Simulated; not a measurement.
## AlCo: band structure with RPBE+D4+U

AlCo:

```
Co Al
1.0
     2.81940    0.00000    0.00000
     0.00000    2.81940    0.00000
     0.00000    0.00000    2.81940
Co Al
1 1
Direct
  0.50000 0.50000 0.50000
  0.00000 0.00000 0.00000
```

The cell is a database's computed one.

| Property | Result |
| --- | --- |
| Program | unnamed code |
| Task | band structure |
| Functional | RPBE |
| Dispersion | D4 |
| Potentials or basis | built-in PAW |
| Cutoff | 420 eV |
| Density cutoff | 1680 eV |
| k mesh | 9 × 9 × 9 |
| Occupations | tetrahedron |
| Spin | collinear spin, ferromagnetic start |
| Starting moments | [2.0, 0.0] μB |
| Hubbard terms | Co d U = 7.0 eV |
| Hubbard projectors | ortho-atomic |
| Path | [["G", "X", "M", "G", "R", "X"], ["M", "R"]] |
| Points for each segment of the path | 14 |
| Double counting | fll (the default) |

| Item | Value |
| --- | --- |
| Pressure | 30.4 GPa |
| Band gap on the k mesh | none (metal or under the smearing width) |
| Net moment | 1.62 μB per cell |
| Absolute moment | 1.84 μB per cell |
| Site moments | Co +1.68; Al -0.05 μB |

Levels at the corners of the path, in eV from the Fermi level:
Spin up:
| point | band 7 | band 8 | band 9 | band 10 | band 11 | band 12 | band 13 | band 14 | band 15 | band 16 |
| --- | --- | --- | --- | --- | --- | --- | --- | --- | --- | --- |
| Γ | -7.95 | -4.87 | -4.87 | -4.87 | 5.46 | 5.46 | 5.46 | 7.80 | 7.80 | 15.00 |
| X | -7.50 | -5.66 | -5.66 | -4.76 | -3.90 | 7.76 | 10.00 | 10.00 | 11.31 | 11.31 |
| M | -5.54 | -5.54 | -5.41 | -3.49 | -3.49 | 0.78 | 2.05 | 12.64 | 15.24 | 15.24 |
| Γ | -7.95 | -4.87 | -4.87 | -4.87 | 5.46 | 5.46 | 5.46 | 7.80 | 7.80 | 15.00 |
| R | -7.36 | -5.38 | -5.38 | 1.50 | 1.50 | 1.50 | 3.97 | 4.17 | 4.17 | 4.17 |
| X | -7.50 | -5.66 | -5.66 | -4.76 | -3.90 | 7.76 | 10.00 | 10.00 | 11.31 | 11.31 |
| M | -5.54 | -5.54 | -5.41 | -3.49 | -3.49 | 0.78 | 2.05 | 12.64 | 15.24 | 15.24 |
| R | -7.36 | -5.38 | -5.38 | 1.50 | 1.50 | 1.50 | 3.97 | 4.17 | 4.17 | 4.17 |
Spin down:
```tsv
point	band 7	band 8	band 9	band 10	band 11	band 12
Γ	-3.78	-3.78	-0.13	-0.13	5.42	5.42
X	-4.69	-4.69	-3.66	0.98	3.81	7.55
M	-4.53	-3.49	-3.49	-1.75	2.51	3.74
Γ	-3.78	-3.78	-0.13	-0.13	5.42	5.42
R	-6.69	1.72	1.72	1.72	3.78	3.79
X	-4.69	-4.69	-3.66	0.98	3.81	7.55
M	-4.53	-3.49	-3.49	-1.75	2.51	3.74
R	-6.69	1.72	1.72	1.72	3.78	3.79
```

Eigenvalues of the final occupation matrices:
| site | spin | trace | eigenvalues |
| --- | --- | --- | --- |
| site 1 | 1 | 4.81 | 0.95 0.95 0.95 0.98 0.98 |
| site 1 | 2 | 3.06 | 0.13 0.13 0.93 0.93 0.93 |

Run time: 7.3 s on 1 thread of Arm Neoverse V1, on a shared host, peak memory 0.28 GiB.

Caveat: the magnetic or orbital state may not be the lowest; the pressure on the cell as given is tens of GPa; pairwise dispersion overbinds metals, which lowers pressure and volume; the PAW data sets come from PBE, with cores solved anew for the run's functional, which leaves a small shift of forces and pressure; the U is typed as a test and isn't derived for this compound; with tetrahedron occupations forces and stress needn't match the slope of the energy. The state reached can hang on the start; a lower one may exist.
